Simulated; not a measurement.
# ZrO2: checks on the settings of a gradient run, part 2 of 2

More tests of how the quadrupolar parameters of ZrO2 respond to changes of cell, atoms or settings. The cell is a structure deposited in the COD. Its positions were relaxed in an earlier run. Planned: a check of hubbard with ecutwfc; a check of width.

DFT, PBE, plane-wave PAW, default files, scalar-relativistic, as far as a step names no other.

## (3) Trying other settings (scf.occupations.width = 0.025)

input.yaml

```yaml
crystal:
  lattice:
    - [5.26, 0.0, 0.0]
    - [0.0, 5.068, 0.0]
    - [0.0, 0.0, 5.077]
  atoms:
    - { symbol: Zr, position: [0.9689847542, 0.7329413382, 0.7535306187] }
    - { symbol: Zr, position: [0.0310152458, 0.2670586618, 0.2535306187] }
    - { symbol: Zr, position: [0.4689847542, 0.2670586618, 0.7535306187] }
    - { symbol: Zr, position: [0.5310152458, 0.7329413382, 0.2535306187] }
    - { symbol: O, position: [0.6314843328, 0.9287076899, 0.8894102066] }
    - { symbol: O, position: [0.3685156672, 0.0712923101, 0.3894102066] }
    - { symbol: O, position: [0.1314843328, 0.0712923101, 0.8894102066] }
    - { symbol: O, position: [0.8685156672, 0.9287076899, 0.3894102066] }
    - { symbol: O, position: [0.7671721581, 0.4609681255, 0.0010591747] }
    - { symbol: O, position: [0.2328278419, 0.5390318745, 0.5010591747] }
    - { symbol: O, position: [0.2671721581, 0.5390318745, 0.0010591747] }
    - { symbol: O, position: [0.7328278419, 0.4609681255, 0.5010591747] }
kpoints:
  mp_grid: { grid: [4, 4, 4] }
scf:
  occupations: { method: fermi_dirac, width: 0.025 }
hamiltonian:
  xc: pbe
  pseudopotentials: { kind: paw }
output:
  forces: true
  stress: true
  populations: true
  efg:
    quadrupole_moments_barn: { Zr: -0.176, O: -0.02558 }
    contact_densities: true
```

On the command line:

```sh
> dft run input.yaml --threads 1 --pin off --max-ram 3072MiB --backend cpu --events-out ev --progress --plain --runs-dir out
```

Log:

```text
Warning: RAYON_NUM_THREADS=1 ignored (pool sized by the plan → 1); use --threads N
Zr: output.efg is read without spin–orbit coupling, which moves field gradients at and beside such atoms by some per cent and up to a factor of two; PAW files take it under magnetization.noncollinear and magnetization.spin_orbit
Engine: dft, aarch64-unknown-linux-gnu
Pseudopotentials: kind: paw
Pseudopotential: Zr, paw, valence charge 12, recommended cutoff 420 eV (normal), Zr.paw
Pseudopotential: O, paw, valence charge 6, recommended cutoff 420 eV (normal), O.paw
Functional definition: PBE
  parameter kappa = 0.804
  parameter beta = 0.06672455060314922
  exchange = pbe_x(kappa = kappa, mu = beta*pi^2/3)
  correlation = pbe_c(beta = beta)
Crystal: 12 atoms, lattice volume = 135.341 Å³
Basis set: ecut = 420 eV, 2629 PW (Γ), exchange–correlation on 72×72×72 points (8 copies of the dense FFT grid, shifted against one another)
Bands: 60, of which v1, the nominal top of the filled ones, is band 48 counted from 1 (47 counted from 0)
Symmetry: 4 space group operations
Space group: Pca21 (ITA 29), of the structure as read, at distance tolerance 5.1e-5 Å
k-points: 27 of 64 (time reversal used)
Non-local potential: Zr, projectors of the file, l = 0: 3, l = 1: 2, l = 2: 2, l = 3: 2
Non-local potential: O, projectors of the file, l = 0: 2, l = 1: 2, l = 2: 1
PAW form: soft (Blöchl's): semilocal exchange-correlation on the pseudo side does not see the compensation charge
PAW one-centre angular grid: Zr, 590 points (default); XC on 64 Gauss nodes
PAW one-centre angular grid: O, 110 points (default); XC on 64 Gauss nodes
Initial density: superposition of atomic densities (neutral atoms: chi_scale 0, normalization atom), corrected by the library's trained network
Initial wavefunctions: pseudopotential atomic-orbital guess
Functional: x = pbe(κ = 0.804, μ = 0.2195149727645171), c = pbe(β = 0.06672455060314922)
SCF iter   1: F=—  HF=-21295.783281 eV  |F-HF|=—  |Δ(HF+E_count)|=         —  Δρ=4.32e-3  dr2=2.09e-2  ethr=1.77e-3  ⟨swp⟩=5.4  Hψ=6101  notcnv=0  defer=2
preconditioner: auto → Resta (q_TF=auto, 2.577 Å⁻¹)  ε∞=4.2  [insulator: Δε(μ)=3.953 eV  Ē_g=16.699 eV  σ=0.025 eV  W_gap=1.00  n_scr=32 (ndim 8)  ℏωp=29.9 eV  f_vac=0.001  D(μ)=0.00/eV (n_scr^D=0)  ε∞_Penn≈4.2]
SCF iter   2: F=—  HF=-21295.780267 eV  |F-HF|=—  |Δ(HF+E_count)|=   3.01e-3  Δρ=2.26e-3  dr2=2.52e-3  ethr=2.18e-5  ⟨swp⟩=2.0  Hψ=3280  notcnv=0  defer=147
SCF iter   3: F=—  HF=-21295.780524 eV  |F-HF|=—  |Δ(HF+E_count)|=   2.57e-4  Δρ=1.08e-3  dr2=8.04e-4  ethr=2.63e-6  ⟨swp⟩=2.0  Hψ=2218  notcnv=0  defer=147
SCF iter   4: F=—  HF=-21295.780784 eV  |F-HF|=—  |Δ(HF+E_count)|=   2.60e-4  Δρ=4.83e-4  dr2=1.62e-4  ethr=8.38e-7  ⟨swp⟩=2.0  Hψ=2551  notcnv=0  defer=147
SCF iter   5: F=—  HF=-21295.780835 eV  |F-HF|=—  |Δ(HF+E_count)|=   5.09e-5  Δρ=1.01e-4  dr2=8.03e-6  ethr=1.69e-7  ⟨swp⟩=2.1  Hψ=2146  notcnv=0  defer=147
SCF iter   6: F=—  HF=-21295.780874 eV  |F-HF|=—  |Δ(HF+E_count)|=   3.93e-5  Δρ=1.27e-5  dr2=1.28e-7  ethr=8.36e-9  ⟨swp⟩=2.6  Hψ=2645  notcnv=0  defer=147
SCF iter   7: F=-21295.780874 eV  HF=-21295.780874 eV  |F-HF|=1.53e-8  |Δ(HF+E_count)|=   4.93e-8  Δρ=4.56e-6  dr2=2.20e-8  ethr=1.04e-10  ⟨swp⟩=9.7  Hψ=6466  notcnv=0
SCF 1 converged in 7 iterations: F = -21295.780874 eV  dr2 = 2.20e-8
SCF converged after 7 iterations
Free energy (F): -21295.780874 eV
Harris-Foulkes:  -21295.780874 eV  (|F-HF|=1.53e-8)
Internal energy: -21295.780874 eV  (E = F + TS)
E sigma→0 (E₀):  -21295.780874 eV
Fermi energy:    13.198079 eV
--- Per-component energies (eV) ---
  E_band       = -295.647363
  E_kinetic    = 2752.662649
  E_local      = -4720.509705  (includes V_loc(G=0)·N_el)
  E_nonlocal   = 685.925209
  E_hartree    = 1559.120683
  E_xc         = -1247.899464
  E_vxc        = -1531.326644  (∫ρ·V_xc dr)
  E_paw        = -13076.094676  (= ΣΔE_a)
  E_vpaw       = -600.665486  (= ΣTr[D̂ρ^β])
  E_aug_tail   = 0.019897  (compensation charges beyond the density's cutoff)
  E_ewald      = -7249.005468
  E_smearing   = -0.000000  (= −TS)
  E_closure    = 0.000000  (closes the sum)
  Σ components = -21295.780874   (vs F -21295.780874, Δ=0.00e0)
--- Forces (eV/Å), atoms counted from 1 ---
  atom   1  Zr     0.00334961    -0.00917909    -0.00407350
  atom   2  Zr    -0.00334961     0.00917909    -0.00407350
  atom   3  Zr     0.00334961     0.00917909    -0.00407350
  atom   4  Zr    -0.00334961    -0.00917909    -0.00407350
  atom   5  O     -0.00359369    -0.00138978     0.00453618
  atom   6  O      0.00359369     0.00138978     0.00453618
  atom   7  O     -0.00359369     0.00138978     0.00453618
  atom   8  O      0.00359369    -0.00138978     0.00453618
  atom   9  O      0.00203973    -0.00214512    -0.00045417
  atom  10  O     -0.00203973     0.00214512    -0.00045417
  atom  11  O      0.00203973     0.00214512    -0.00045417
  atom  12  O     -0.00203973    -0.00214512    -0.00045417
  max |Σ_I F_I| component: 3.41e-5 eV/Å
--- Stress (GPa, compression-positive) ---
        5.956019       0.000000       0.000000
        0.000000       5.062166       0.000000
        0.000000       0.000000       5.591764
  P = ⅓ Tr σ = 5.5366 GPa (55.366 kbar)
--- PAW observables at the nuclei: V_zz in 10²¹ V/m², potentials from the cell's mean, atoms counted from 1 ---
  atom   1  Zr V_zz =    +4.420399   η = 0.8241   by run symmetry: allowed   C_q = -18.8117 MHz
            electrostatic potential = -5926.176355 V   contact ρ = 490528.067287 e/Å³
  atom   2  Zr V_zz =    +4.420399   η = 0.8241   by run symmetry: allowed   C_q = -18.8117 MHz
            electrostatic potential = -5926.176355 V   contact ρ = 490528.067287 e/Å³
  atom   3  Zr V_zz =    +4.420399   η = 0.8241   by run symmetry: allowed   C_q = -18.8117 MHz
            electrostatic potential = -5926.176355 V   contact ρ = 490528.067287 e/Å³
  atom   4  Zr V_zz =    +4.420399   η = 0.8241   by run symmetry: allowed   C_q = -18.8117 MHz
            electrostatic potential = -5926.176355 V   contact ρ = 490528.067287 e/Å³
  atom   5  O  V_zz =    -2.530923   η = 0.6501   by run symmetry: allowed   C_q = +1.5654 MHz
            electrostatic potential = -628.626741 V   contact ρ = 2156.842668 e/Å³
  atom   6  O  V_zz =    -2.530923   η = 0.6501   by run symmetry: allowed   C_q = +1.5654 MHz
            electrostatic potential = -628.626741 V   contact ρ = 2156.842668 e/Å³
  atom   7  O  V_zz =    -2.530923   η = 0.6501   by run symmetry: allowed   C_q = +1.5654 MHz
            electrostatic potential = -628.626741 V   contact ρ = 2156.842668 e/Å³
  atom   8  O  V_zz =    -2.530923   η = 0.6501   by run symmetry: allowed   C_q = +1.5654 MHz
            electrostatic potential = -628.626741 V   contact ρ = 2156.842668 e/Å³
  atom   9  O  V_zz =    +2.085928   η = 0.2308   by run symmetry: allowed   C_q = -1.2902 MHz
            electrostatic potential = -628.215951 V   contact ρ = 2156.500673 e/Å³
  atom  10  O  V_zz =    +2.085928   η = 0.2308   by run symmetry: allowed   C_q = -1.2902 MHz
            electrostatic potential = -628.215951 V   contact ρ = 2156.500673 e/Å³
  atom  11  O  V_zz =    +2.085928   η = 0.2308   by run symmetry: allowed   C_q = -1.2902 MHz
            electrostatic potential = -628.215951 V   contact ρ = 2156.500673 e/Å³
  atom  12  O  V_zz =    +2.085928   η = 0.2308   by run symmetry: allowed   C_q = -1.2902 MHz
            electrostatic potential = -628.215951 V   contact ρ = 2156.500673 e/Å³
--- Band table (eV; the first three rows and the last of 27) ---
  k-point 0: bands = ["-36.3255", "-36.2633", "-36.2625", "-36.2585", "-14.9365", "-14.9314", "-14.9149", "-14.5062", "-14.4196", "-14.4013", "-14.3982", "-14.3636", "-14.3426", "-14.2198", "-14.1973", "-14.1868", "-6.4813", "-5.3969", "-5.2190", "-5.1956", "-4.4906", "-4.4814", "-4.3923", "-4.2059", "6.0742", "6.2089", "6.2938", "6.6822", "6.8922", "6.9193", "8.2651", "8.3074", "8.3338", "8.4733", "8.8344", "8.9479", "9.1850", "9.3239", "9.3839", "9.7445", "9.7747", "10.0740", "10.2391", "10.3314", "10.4981", "10.9923", "11.1427", "11.2499", "15.6906", "15.7025", "15.8886", "16.2080", "16.2706", "16.5854", "16.6877", "17.0161", "17.1782", "17.5188", "17.7482", "17.8037"]
  k-point 1: bands = ["-36.3157", "-36.2684", "-36.2631", "-36.2625", "-14.8683", "-14.8656", "-14.8489", "-14.5804", "-14.4704", "-14.4078", "-14.4061", "-14.3728", "-14.3125", "-14.2728", "-14.2439", "-14.2207", "-6.2155", "-5.3556", "-5.2293", "-5.1784", "-4.6446", "-4.4772", "-4.4090", "-4.3169", "6.1989", "6.3363", "6.6430", "6.8202", "7.0334", "7.4199", "7.8953", "7.9161", "8.2148", "8.4726", "8.5331", "9.0234", "9.0887", "9.1444", "9.2349", "9.6500", "9.8060", "9.9520", "10.2097", "10.4017", "10.5059", "10.9310", "11.0571", "11.1109", "15.3929", "15.7225", "15.8137", "16.1076", "16.4511", "16.6928", "16.7003", "16.7334", "17.4884", "17.7985", "17.8276", "17.8457"]
  k-point 2: bands = ["-36.2921", "-36.2921", "-36.2628", "-36.2628", "-14.7361", "-14.7361", "-14.7302", "-14.7302", "-14.5471", "-14.5471", "-14.3873", "-14.3873", "-14.2907", "-14.2907", "-14.2696", "-14.2696", "-5.6006", "-5.6006", "-5.2765", "-5.2765", "-4.5727", "-4.5727", "-4.4455", "-4.4455", "6.4509", "6.4509", "7.3140", "7.3140", "7.3166", "7.3166", "7.6828", "7.6828", "7.9265", "7.9265", "8.8306", "8.8306", "8.8311", "8.8311", "9.2966", "9.2966", "9.6428", "9.6428", "10.3982", "10.3982", "10.8855", "10.8855", "10.9878", "10.9878", "15.3203", "15.3203", "15.8528", "15.8528", "16.7450", "16.7450", "16.7591", "16.7591", "17.7918", "17.7918", "17.8758", "17.8758"]
  k-point 26: bands = ["-36.2773", "-36.2773", "-36.2773", "-36.2773", "-14.9099", "-14.9099", "-14.9099", "-14.9099", "-14.3026", "-14.3026", "-14.3026", "-14.3026", "-14.2540", "-14.2540", "-14.2540", "-14.2540", "-5.5963", "-5.5963", "-5.5963", "-5.5963", "-4.3571", "-4.3571", "-4.3571", "-4.3571", "7.1658", "7.1658", "7.1658", "7.1658", "7.4297", "7.4297", "7.4297", "7.4297", "8.5332", "8.5332", "8.5332", "8.5332", "9.2333", "9.2333", "9.2333", "9.2333", "9.8320", "9.8320", "9.8320", "9.8320", "10.4331", "10.4331", "10.4331", "10.4331", "15.3921", "15.3921", "15.3921", "15.3921", "16.3921", "16.3921", "16.3921", "16.3921", "17.4014", "17.4014", "17.4014", "17.4014"]
--- Löwdin populations: 12 sites ---
  site symbol       q [e]
     0     Zr     10.5588
     1     Zr     10.5588
     2     Zr     10.5588
     3     Zr     10.5588
     4      O      6.6705
     5      O      6.6705
     6      O      6.6705
     7      O      6.6705
     8      O      6.6706
     9      O      6.6706
    10      O      6.6706
    11      O      6.6706
  spilling = 0.004170 (of n_electrons = 96.000000)
```

Wall time 27 s (1 thread of Arm Neoverse V1, shared host); peak memory 0.47 GiB.

The run ends with gap on the mesh 3.91 eV, largest force 0.011 eV/Å, pressure 5.5 GPa.

Beside the values of step 1 (V_zz in 10²¹ V/m²):

```tsv
site	atoms	V_zz, PBE relaxed	V_zz, width 0.025	η, PBE relaxed	η, width 0.025
Zr	1, 2, 3, …	4.42	4.42	0.82	0.82
O5	5, 6, 7, …	-2.53	-2.53	0.65	0.65
O9	9, 10, 11, …	2.09	2.09	0.23	0.23
```

The sizes of the gradients above 0.15 moved by less than 0.1 % at any site. The free energy stayed within 0.1 meV/atom.

## (4) What came out

The summary covers parts 1 to 2.

| quantity | value |
| --- | --- |
| state (step 1) | gap on the mesh 3.91 eV, largest force 0.011 eV/Å, pressure 5.5 GPa |
| V_zz by site, step 1 (10²¹ V/m²) | Zr 4.42, O5 -2.53, O9 2.09 |
| largest C_Q in size, step 1 | 18.8 MHz, ⁹¹Zr at Zr |
| step 2 (hamiltonian.hubbard changed, basis.ecutwfc = 29.4 Ry) against step 1 | 7 % in the median, 16 % at the site that moves most (small gradients counted from 0.15; O5, -2.53 to -2.95) |
| step 3 (scf.occupations.width = 0.025) against step 1 | less than 0.1 % at any site |

What this shows: Site Zr (7 O at 2.04–2.26 Å) carries the largest gradient. At this cell the PBE pressure is 6 GPa, so with PBE the cell would grow if it were relaxed. The program warns that gradients near heavy atoms lack spin–orbit coupling.
